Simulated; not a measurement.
CdAg: strain energy, fitted

CdAg, Pm-3m, a = 3.310 Å. The structure is a COD entry; whether it is the stable form wasn't checked. The program: PBEsol, PAW, 420 eV, Γ-centred 16×16×16 mesh on 2 atoms, Gaussian smearing 0.10 eV; no spin polarisation. Series: equal strain along all axes, cell held, atoms fixed by symmetry; x is the strain in per cent. y is the free energy over the unstrained cell, V0 = 18.128 Å³/atom.

```tsv
x (%)	y (meV/atom)
-6.0	232.22
-4.0	92.79
-2.0	20.55
0.0	0.00
2.0	?
4.0	66.73
6.0	136.44
```

Task: Fit y = c2 x² + c3 x³ to the other rows, turn c2 into a modulus, and predict the missing energy.

Result: Least squares on the rows shown. y = 5.0959 x² − 0.22012 x³. In eV per unit strain² c2 is 50.96; the stiffness is B for this strain (E = 9/2 B V0 ε², shape held): 2 × 50.96 × 160.2 / (9 × 18.128) = 100 GPa. The unstrained cell keeps some stress along the strain, worth a slope of 0.46 meV/atom per %, which the form leaves out. With a term in x⁴ added, the coefficient of x² becomes 4.859, 5 % less, which shows how far this figure hangs on the form. At x = 2.0 the fit asked for gives 18.62 meV/atom. The run gave 18.68 meV/atom, so the fit is 0.06 meV/atom too low, within the rms miss on the fitted rows (1.60 meV/atom).

Time and hardware: 7 of the runs behind this (PBEsol single point; inputs of 2 atoms) took 4.3 to 5.9 s of wall time each (median 4.8 s), on one thread of Arm Neoverse V2. Launch command: `dft run input.yaml --threads 1 --pin off --max-ram 2560MiB --backend cpu --events-out ev --progress --plain --runs-dir out`. The hosts were shared, and the program was a development build.
